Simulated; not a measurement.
Level of theory: DFT PBE, scalar-relativistic, plane waves, PAW. All cells share a 420 eV cutoff and Γ-centred k meshes spaced about 0.3 Å⁻¹ or finer (0.25 for metals, 2π included). No spin polarisation.

All energies are static (0 K, no zero-point motion).

Two relaxed structures of BaMgF₄:

1.

```
CELL_PARAMETERS angstrom
-4.00630 4.00630 3.63908
4.00630 -4.00630 3.63908
4.00630 4.00630 -3.63908
ATOMIC_POSITIONS crystal
Ba 0.00000 0.00000 0.00000
Ba 0.75000 0.25000 0.50000
Mg 0.50000 0.50000 0.00000
Mg 0.25000 0.75000 0.50000
F 0.50235 0.32639 0.17596
F 0.07639 0.40044 0.32404
F 0.15044 0.32639 0.82404
F 0.07639 0.75235 0.67596
F 0.24765 0.92361 0.32404
F 0.67361 0.49765 0.82404
F 0.59956 0.92361 0.67596
F 0.67361 0.84956 0.17596
```

2.

```
CELL_PARAMETERS angstrom
4.74169 -2.02189 0.00000
4.74169 2.02189 0.00000
-2.66833 0.00000 5.69829
ATOMIC_POSITIONS crystal
Ba 0.80108 0.80108 0.41604
Mg 0.25800 0.25800 0.82639
F 0.76796 0.76796 0.83026
F 0.42028 0.42028 0.71377
F 0.27310 0.27310 0.14030
F 0.10059 0.10059 0.49807
```

Question: Which would you expect to be lower, and how large is the difference?

Answer: Cell 1 is lower, by 40 meV/atom. Cell 1 has the zircon type, space group I4_1/amd (No. 141), 19.5 Å³/atom and a gap of 6.41 eV on its mesh; cell 2 has space group Cm (No. 8), 18.2 Å³/atom and a gap of 6.14 eV. Counting F atoms around Ba and Mg (those within 1.25 times the shortest such distance or 1.15 times the sum of covalent radii), cell 1 has Ba 8, Mg 4 and cell 2 has Ba 8, Mg 5. The lower one is the more open, so pressure narrows the difference. In cell 1, Ba is surrounded by 8 F at 2.66–2.76 Å and 2 Mg at 3.64 Å; around Mg lie 4 F at 1.89 Å and 2 Ba at 3.64 Å; F has 1 Mg at 1.89 Å and 2 Ba at 2.66–2.76 Å. In cell 2, around Ba lie 6 F at 2.60–2.75 Å, 2 F at 2.97 Å and 2 Mg at 3.44 Å; Mg has 5 F at 1.92–2.02 Å and 2 Ba at 3.44 Å; around F on its first site lie 2 Mg at 2.02 Å, 1 Ba at 2.75 Å and 6 F at 2.76–2.86 Å; 3 more sites not described. Both come from trial cells of a structure search. A measured cell (COD), relaxed alike to Cmc2_1, lies 65 meV/atom below the lower of the two.

Kohn–Sham gaps at this level usually fall short of measured ones. With atoms moved at random, cell 1 and cell 2 came back.

Wall-clock times, where recorded: PBE cell relaxation (3 runs, 6 to 12 atoms), 59 s to 8 min each on one thread; PBE phonon run, 4 min on 3 threads. They ran on Intel Xeon 6975P-C (Granite Rapids). Launch command of the longest: `dft run input.yaml --threads 1 --pin off --max-ram 2560MiB --backend cpu --events-out ev --progress --plain --runs-dir out`. Each time covers all that its run computed. The hosts were shared with other jobs. The program was a development build.
